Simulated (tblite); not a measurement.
# Zn2SeS at GFN2-xTB (tblite): moving one setting at a time

Aim: start from a run with usual settings and see what each changed setting does to the results.

Method: GFN2-xTB (tblite), atoms fixed, no spin polarisation, in tblite 0.8.0.

### Step 1. Starting point

The structure is trigonal, space group R3m (No. 160). The conventional cell has a = 3.908 Å, b = 3.908 Å, c = 19.162 Å, α = 90.00°, β = 90.00°, γ = 120.00°. Around Zn (site symmetry 3m) lie 1 S at 2.33 Å and 3 Se at 2.42 Å. Zn (site symmetry 3m) has 3 S at 2.37 Å and 1 Se at 2.45 Å as nearest neighbours. Se (site symmetry 3m) has 4 Zn at 2.42 to 2.45 Å as nearest neighbours. S (site symmetry 3m) is surrounded by 4 Zn at 2.33 to 2.37 Å.

As a file:

```
CELL_PARAMETERS angstrom
1.95392 1.12810 6.38727
-1.95392 1.12810 6.38727
0.00000 -2.25619 6.38727
ATOMIC_POSITIONS crystal
Zn 0.00377 0.00377 0.00377
Zn 0.49639 0.49639 0.49639
Se 0.62444 0.62444 0.62444
S 0.12539 0.12539 0.12539
```

The structure type (database structure) is imposed and need not be the compound's stable one.

### Step 2. The reference run

The input, run.py:

```python
import json
from ase import Atoms
from ase.build import make_supercell
from ase.units import Bohr, GPa, Hartree
from tblite.interface import Calculator

atoms = Atoms(['Zn', 'Zn', 'Se', 'S'],
              cell=[[1.95392201, 1.1280974, 6.38726689], [-1.95392201, 1.1280974, 6.38726689], [0.0, -2.2561948, 6.38726689]],
              scaled_positions=[[0.003773863, 0.003773863, 0.003773863], [0.49639445, 0.49639445, 0.49639445], [0.624441102, 0.624441102, 0.624441102], [0.125389586, 0.125389586, 0.125389586]],
              pbc=True)
cluster = make_supercell(atoms, [[0, 3, -3], [3, -3, 0], [-1, -1, -1]])
calc = Calculator('GFN2-xTB', cluster.numbers, cluster.positions / Bohr, lattice=cluster.cell[:] / Bohr, periodic=cluster.pbc)
calc.set('temperature', 0.02 / Hartree)
calc.set('max-iter', 150)
res = calc.singlepoint()
levels = res.get('orbital-energies') * Hartree
nv = round(res.get('orbital-occupations').sum() / 2)
cells = len(cluster) // len(atoms)
out = {'energy_per_cell': res.get('energy') * Hartree / cells, 'homo': levels[nv - 1], 'lumo': levels[nv],
       'stress': (-res.get('virial') * Hartree / cluster.get_volume() / GPa).tolist(), 'charges': res.get('charges')[:len(atoms)].tolist(), 'electrons': 2 * nv / cells}
json.dump(out, open('results.json', 'w'))
for key, value in out.items():
    print(key, value)
```

The run is started by

```
$ python run.py
```

Output:

```text
------------------------------------------------------------
  cycle        total energy    energy error   density error
------------------------------------------------------------
      1     -177.4246500722  -1.7789593E+02   4.4535467E-01
      2     -189.9655102253  -1.2540860E+01   3.1294763E-01
      3     -205.6745939528  -1.5709084E+01   1.4952411E-01
      4     -206.8355417445  -1.1609478E+00   1.2502914E-01
      5     -208.6692432908  -1.8337015E+00   5.9189332E-02
      6     -209.1941347595  -5.2489147E-01   3.1425423E-02
      7     -209.3195199086  -1.2538515E-01   1.8747282E-02
      8     -209.3867722159  -6.7252307E-02   4.0767037E-03
      9     -209.3867608346   1.1381301E-05   4.0890583E-03
     10     -209.3765762927   1.0184542E-02   7.8384285E-03
     11     -209.3873316192  -1.0755327E-02   6.0973172E-04
     12     -209.3872819894   4.9629829E-05   6.3200453E-04
     13     -209.3873203044  -3.8314965E-05   3.8917256E-04
     14     -209.3873440390  -2.3734676E-05   2.9263160E-05
     15     -209.3873440149   2.4086432E-08   2.1115069E-05
     16     -209.3873439778   3.7190205E-08   2.1957436E-05
     17     -209.3873440475  -6.9722631E-08   1.2768097E-05
------------------------------------------------------------

 total:                                   8.896 sec
energy_per_cell -211.02666101825275
homo -9.979357200226934
lumo -7.77931619571959
stress [[4.723806677748034, -1.1091697043629215e-05, -3.4512946941048545e-07], [-1.1091697043760068e-05, 4.723793705318407, 3.0045689462012345e-07], [-3.4512946945450973e-07, 3.004568945274184e-07, 3.7552351895527676]]
charges [0.1846566333721612, 0.2278423002013641, -0.12185595597303397, -0.290641320517845]
electrons 16.0
```

Run time: 9.5 s. Hardware: 1 thread of Arm Neoverse V2, shared host; peak memory 0.16 GiB.

Gap 2.20 eV; pressure 4.4 GPa. The 108 atoms of the cluster fold only a few k-points onto the zone centre, so gap and energy may not be converged in the cluster's size.

### Step 3. Change: temperature = 0.001

run.py: that of step 2 with these lines changed.

```diff
@@ -12,3 +12,3 @@
 calc = Calculator('GFN2-xTB', cluster.numbers, cluster.positions / Bohr, lattice=cluster.cell[:] / Bohr, periodic=cluster.pbc)
-calc.set('temperature', 0.02 / Hartree)
+calc.set('temperature', 0.001 / Hartree)
 calc.set('max-iter', 150)
```

The run is started by

```
$ python run.py
```

Output:

```text
------------------------------------------------------------
  cycle        total energy    energy error   density error
------------------------------------------------------------
      1     -177.4246500722  -1.7789593E+02   4.4535467E-01
      2     -189.9627635056  -1.2538113E+01   3.1295153E-01
      3     -205.6744228376  -1.5711659E+01   1.4952614E-01
      4     -206.8354472875  -1.1610244E+00   1.2502465E-01
      5     -208.6692606980  -1.8338134E+00   5.9187838E-02
      6     -209.1938810345  -5.2462034E-01   3.1440813E-02
      7     -209.3194420153  -1.2556098E-01   1.8756106E-02
      8     -209.3867740880  -6.7332073E-02   4.0733508E-03
      9     -209.3867628320   1.1256063E-05   4.0856525E-03
     10     -209.3766003227   1.0162509E-02   7.8310670E-03
     11     -209.3873315432  -1.0731221E-02   6.0978728E-04
     12     -209.3872819571   4.9586044E-05   6.3205572E-04
     13     -209.3873202823  -3.8325163E-05   3.8928849E-04
     14     -209.3873440388  -2.3756507E-05   2.9296782E-05
     15     -209.3873440150   2.3782093E-08   2.1112203E-05
     16     -209.3873439778   3.7216239E-08   2.1955358E-05
     17     -209.3873440474  -6.9627674E-08   1.2776806E-05
------------------------------------------------------------

 total:                                   8.900 sec
energy_per_cell -211.02666101821202
homo -9.97935717955378
lumo -7.779316271825252
stress [[4.723806764355799, -1.0843338830028541e-05, -5.307488729950427e-07], [-1.0843338829932869e-05, 4.72379409470189, 4.1360216926337407e-07], [-5.307488729531704e-07, 4.136021693169372e-07, 3.7552354430287376]]
charges [0.18465660188360156, 0.2278422861055205, -0.12185593129744249, -0.29064130340826877]
electrons 16.0
```

Run time: 9.5 s. Hardware: 1 thread of Arm Neoverse V2, shared host; peak memory 0.16 GiB.

Against the reference run the gap moves by 0.00 eV and the energy by 0.0 meV/atom.

### Step 4. Change: temperature = 0.1

run.py: that of step 3 with these lines changed.

```diff
@@ -12,3 +12,3 @@
 calc = Calculator('GFN2-xTB', cluster.numbers, cluster.positions / Bohr, lattice=cluster.cell[:] / Bohr, periodic=cluster.pbc)
-calc.set('temperature', 0.001 / Hartree)
+calc.set('temperature', 0.1 / Hartree)
 calc.set('max-iter', 150)
```

The run is started by

```
$ python run.py
```

Output:

```text
------------------------------------------------------------
  cycle        total energy    energy error   density error
------------------------------------------------------------
      1     -177.4246500722  -1.7789593E+02   4.4535467E-01
      2     -190.0412967060  -1.2616647E+01   3.1255435E-01
      3     -205.6860204725  -1.5644724E+01   1.4938812E-01
      4     -206.8383392769  -1.1523188E+00   1.2535716E-01
      5     -208.6689154833  -1.8305762E+00   5.9223381E-02
      6     -209.2214099444  -5.5249446E-01   2.9699820E-02
      7     -209.3244141619  -1.0300422E-01   1.8176591E-02
      8     -209.3866181288  -6.2203967E-02   4.2681261E-03
      9     -209.3866138657   4.2630968E-06   4.2718901E-03
     10     -209.3750617925   1.1552073E-02   8.2709588E-03
     11     -209.3873370016  -1.2275209E-02   6.0931512E-04
     12     -209.3872879422   4.9059368E-05   6.1799293E-04
     13     -209.3873266856  -3.8743395E-05   3.4681786E-04
     14     -209.3873446025  -1.7916852E-05   1.9961267E-05
     15     -209.3873445096   9.2853952E-08   2.3125393E-05
     16     -209.3873444976   1.2057143E-08   2.1901708E-05
     17     -209.3873445884  -9.0885408E-08   8.7162838E-06
------------------------------------------------------------

 total:                                   8.911 sec
energy_per_cell -211.0266615634628
homo -9.97936492777204
lumo -7.779269342867358
stress [[4.723723122819688, -1.1083172035482972e-05, -3.5303774265097775e-07], [-1.1083172035415273e-05, 4.723710159806901, 3.0489590610192184e-07], [-3.5303774276389757e-07, 3.0489590612257933e-07, 3.7551637066496357]]
charges [0.18467030466632084, 0.2278530990893829, -0.12186954748991696, -0.2906529220893894]
electrons 16.0
```

Wall time 9.5 s (1 thread of Arm Neoverse V2, shared host); peak memory 0.16 GiB.

Against the reference run the gap moves by 0.00 eV and the energy by 0.0 meV/atom.

### Step 5. Change: accuracy = 10.0

run.py: that of step 4 with these lines changed.

```diff
@@ -12,4 +12,5 @@
 calc = Calculator('GFN2-xTB', cluster.numbers, cluster.positions / Bohr, lattice=cluster.cell[:] / Bohr, periodic=cluster.pbc)
-calc.set('temperature', 0.1 / Hartree)
+calc.set('temperature', 0.02 / Hartree)
 calc.set('max-iter', 150)
+calc.set('accuracy', 10.0)
 res = calc.singlepoint()
```

The run is started by

```
$ python run.py
```

Output:

```text
------------------------------------------------------------
  cycle        total energy    energy error   density error
------------------------------------------------------------
      1     -177.4246506954  -1.7789593E+02   4.4535466E-01
      2     -189.9655168428  -1.2540866E+01   3.1294760E-01
      3     -205.6745964627  -1.5709080E+01   1.4952407E-01
      4     -206.8355534956  -1.1609570E+00   1.2502901E-01
      5     -208.6692456354  -1.8336921E+00   5.9189360E-02
      6     -209.1941281110  -5.2488248E-01   3.1425820E-02
      7     -209.3195177897  -1.2538968E-01   1.8747518E-02
      8     -209.3867723732  -6.7254584E-02   4.0768280E-03
      9     -209.3867609924   1.1380858E-05   4.0891849E-03
     10     -209.3765760308   1.0184962E-02   7.8386224E-03
     11     -209.3873318868  -1.0755856E-02   6.0977149E-04
     12     -209.3872822619   4.9624870E-05   6.3201055E-04
     13     -209.3873205780  -3.8316034E-05   3.8917473E-04
     14     -209.3873443128  -2.3734889E-05   2.9263375E-05
     15     -209.3873442887   2.4099506E-08   2.1116167E-05
------------------------------------------------------------

 total:                                   7.943 sec
energy_per_cell -211.02666126140718
homo -9.97937157684014
lumo -7.77938397206262
stress [[4.72397282686631, -1.1214807470542512e-05, -2.5154817897104355e-07], [-1.1214807470667129e-05, 4.7239597179708674, 2.4851671785109003e-07], [-2.5154817902390164e-07, 2.4851671788623104e-07, 3.755431017621321]]
charges [0.18464337926755936, 0.22782816652833748, -0.12184281502953023, -0.29062644821373884]
electrons 16.0
```

Wall time 8.5 s (1 thread of Arm Neoverse V2, shared host); peak memory 0.16 GiB.

Against the reference run the gap moves by 0.00 eV and the energy by 0.0 meV/atom.

### Step 6. Change: charge = 2.0

run.py: that of step 5 with these lines changed.

```diff
@@ -11,6 +11,5 @@
 cluster = make_supercell(atoms, [[0, 3, -3], [3, -3, 0], [-1, -1, -1]])
-calc = Calculator('GFN2-xTB', cluster.numbers, cluster.positions / Bohr, lattice=cluster.cell[:] / Bohr, periodic=cluster.pbc)
+calc = Calculator('GFN2-xTB', cluster.numbers, cluster.positions / Bohr, lattice=cluster.cell[:] / Bohr, charge=2.0, periodic=cluster.pbc)
 calc.set('temperature', 0.02 / Hartree)
 calc.set('max-iter', 150)
-calc.set('accuracy', 10.0)
 res = calc.singlepoint()
```

The run is started by

```
$ python run.py
```

Output:

```text
------------------------------------------------------------
  cycle        total energy    energy error   density error
------------------------------------------------------------
      1     -176.5938928154  -1.7706518E+02   4.4084756E-01
      2     -188.7613162263  -1.2167423E+01   3.1295457E-01
      3     -205.0286948995  -1.6267379E+01   1.4566902E-01
      4     -206.5247997346  -1.4961048E+00   1.1570318E-01
      5     -208.0469588801  -1.5221591E+00   5.0951653E-02
      6     -208.4276422851  -3.8068340E-01   3.0291932E-02
      7     -208.4996433957  -7.2001111E-02   2.3479026E-02
      8     -208.4507739743   4.8869421E-02   2.5719018E-02
      9     -208.5138598022  -6.3085828E-02   2.1193274E-02
     10     -208.5679929334  -5.4133131E-02   1.4120729E-02
     11     -208.5967414914  -2.8748558E-02   7.6365898E-03
     12     -208.5959023926   8.3909882E-04   7.8887083E-03
     13     -208.5830622851   1.2840108E-02   1.0468420E-02
     14     -208.5858635940  -2.8013089E-03   9.7121641E-03
     15     -208.5928807658  -7.0171718E-03   7.1841033E-03
     16     -208.5962728636  -3.3920977E-03   5.4142719E-03
     17     -208.6013596611  -5.0867976E-03   2.7186576E-03
     18     -208.6014106162  -5.0955061E-05   2.5416323E-03
     19     -208.6030699997  -1.6593835E-03   6.0747460E-04
     20     -208.6030957406  -2.5740919E-05   4.9238212E-04
     21     -208.6031323526  -3.6612016E-05   2.1710177E-04
     22     -208.6031221994   1.0153242E-05   2.3287492E-04
     23     -208.6031319754  -9.7759748E-06   1.4362199E-04
     24     -208.6031365371  -4.5617825E-06   6.7802091E-05
     25     -208.6031376368  -1.0996972E-06   2.1616516E-05
     26     -208.6031376770  -4.0144783E-08   1.5694847E-05
------------------------------------------------------------

 total:                                  10.662 sec
energy_per_cell -210.2363150082527
homo -11.418802632759512
lumo -11.418802199681084
stress [[4.50015348774152, -4.799626737792809e-06, -1.9748643601239936e-06], [-4.7996267380456415e-06, 4.500147746206773, 1.1735462400812337e-06], [-1.974864360141044e-06, 1.1735462400636783e-06, 3.6822312520021456]]
charges [0.20169105183308056, 0.24431441893719275, -0.09480116378209362, -0.27710516668944624]
electrons 15.925925925925926
```

It took 11 s on 1 thread of Arm Neoverse V2, shared host; peak memory 0.16 GiB.

A charged periodic cell is another system, so nothing is compared.

### Step 7. Change: cluster = 1x1x1

run.py: that of step 6 with these lines changed.

```diff
@@ -10,4 +10,4 @@
               pbc=True)
-cluster = make_supercell(atoms, [[0, 3, -3], [3, -3, 0], [-1, -1, -1]])
-calc = Calculator('GFN2-xTB', cluster.numbers, cluster.positions / Bohr, lattice=cluster.cell[:] / Bohr, charge=2.0, periodic=cluster.pbc)
+cluster = make_supercell(atoms, [[0, 1, -1], [1, -1, 0], [-1, -1, -1]])
+calc = Calculator('GFN2-xTB', cluster.numbers, cluster.positions / Bohr, lattice=cluster.cell[:] / Bohr, periodic=cluster.pbc)
 calc.set('temperature', 0.02 / Hartree)
```

The run is started by

```
$ python run.py
```

Output:

```text
------------------------------------------------------------
  cycle        total energy    energy error   density error
------------------------------------------------------------
      1     -15.87857446142  -1.5930939E+01   5.9007070E-01
      2     -19.61394781152  -3.7353734E+00   1.0712448E+00
      3     -21.32726304511  -1.7133152E+00   7.5745989E-01
      4     -22.02475318532  -6.9749014E-01   4.0436985E-01
      5     -22.10168236980  -7.6929184E-02   5.2228550E-01
      6     -22.05039192124   5.1290449E-02   4.7984597E-01
      7     -21.55501866419   4.9537326E-01   4.2915886E-01
      8     -21.82697168532  -2.7195302E-01   2.7143102E-01
      9     -18.88263585774   2.9443358E+00   3.1687388E-01
     10     -21.94336667435  -3.0607308E+00   1.1642820E-01
     11     -21.99288565147  -4.9518977E-02   6.3747621E-02
     12     -21.98473140755   8.1542439E-03   5.4058084E-02
     13     -21.97920184582   5.5295617E-03   5.2284379E-02
     14     -21.96552634343   1.3675502E-02   5.2362505E-02
     15     -21.98577760163  -2.0251258E-02   4.7230891E-02
     16     -21.99950146379  -1.3723862E-02   3.4189657E-02
     17     -22.00753492550  -8.0334617E-03   2.8643908E-02
     18     -22.01090839768  -3.3734722E-03   2.6686244E-02
     19     -22.01245767266  -1.5492750E-03   2.5241100E-02
     20     -22.01265448287  -1.9681021E-04   2.5663635E-02
     21     -22.01164996928   1.0045136E-03   2.6459666E-02
     22     -22.00932881282   2.3211565E-03   2.9456870E-02
     23     -22.01616054885  -6.8317360E-03   2.0834894E-02
     24     -22.01837104913  -2.2105003E-03   1.5609639E-02
     25     -22.02013376655  -1.7627174E-03   1.2578999E-02
     26     -22.02002688122   1.0688533E-04   9.0717928E-03
     27     -22.02053085770  -5.0397648E-04   6.4850069E-03
[... 7 lines of this table left out ...]
     35     -22.02068662752  -5.6580782E-05   1.2215013E-03
     36     -22.02069757924  -1.0951718E-05   9.7549473E-04
     37     -22.02069684162   7.3761652E-07   1.0077988E-03
     38     -22.02070488338  -8.0417573E-06   7.4230690E-04
     39     -22.02070497439  -9.1006829E-08   7.5538732E-04
     40     -22.02071221238  -7.2379948E-06   4.3027940E-04
     41     -22.02071375398  -1.5415990E-06   1.8423710E-04
     42     -22.02071406843  -3.1445239E-07   8.0692917E-05
     43     -22.02071406271   5.7267044E-09   8.7619351E-05
     44     -22.02071408863  -2.5926258E-08   7.0731668E-05
     45     -22.02071411269  -2.4057410E-08   6.1281875E-05
     46     -22.02071415930  -4.6615451E-08   5.7389398E-05
     47     -22.02071417686  -1.7559294E-08   1.2653785E-05
------------------------------------------------------------

 total:                                   0.714 sec
energy_per_cell -199.73805133296707
homo -8.431363588694843
lumo -7.747027705368692
stress [[35.3738235992889, -0.0002594656366364203, -5.041570010261578e-07], [-0.00025946563663496985, 35.37352411969259, 1.5891514864365065e-06], [-5.041570003615621e-07, 1.5891514857616836e-06, 19.41653074321474]]
charges [0.3855504404582033, 0.43374059002774146, -0.30751639943808484, -0.5117811145785395]
electrons 16.0
```

It took 1.3 s on 1 thread of Arm Neoverse V2, shared host; peak memory 0.092 GiB.

Against the reference run the gap moves by -1.52 eV and the energy by +2822.2 meV/atom. One cell at the zone centre alone can't describe the crystal.

### Step 8. Results

| change | ends | gap (eV) | energy (meV/atom) | pressure (GPa) | time |
| --- | --- | --- | --- | --- | --- |
| none | converged | 2.20 | 0 | 4.4 | 9.5 s |
| temperature = 0.001 | converged | 0.00 | 0.0 | 0.0 | 9.5 s |
| temperature = 0.1 | converged | 0.00 | 0.0 | 0.0 | 9.5 s |
| accuracy = 10.0 | converged | 0.00 | 0.0 | 0.0 | 8.5 s |
| charge = 2.0 | converged | – | – | – | 11 s |
| cluster = 1x1x1 | converged | -1.52 | +2822.2 | +25.7 | 1.3 s |

The first row holds values, the others changes from it. Keys are the program's: temperature in eV (tblite) or K (CP2K), cutoffs in Ry, CUTOFP in Å. Among the numerical settings, cluster = 1x1x1 moves the energy most (+2822.2 meV/atom). The changed runs test settings; they are no properties of the crystal.
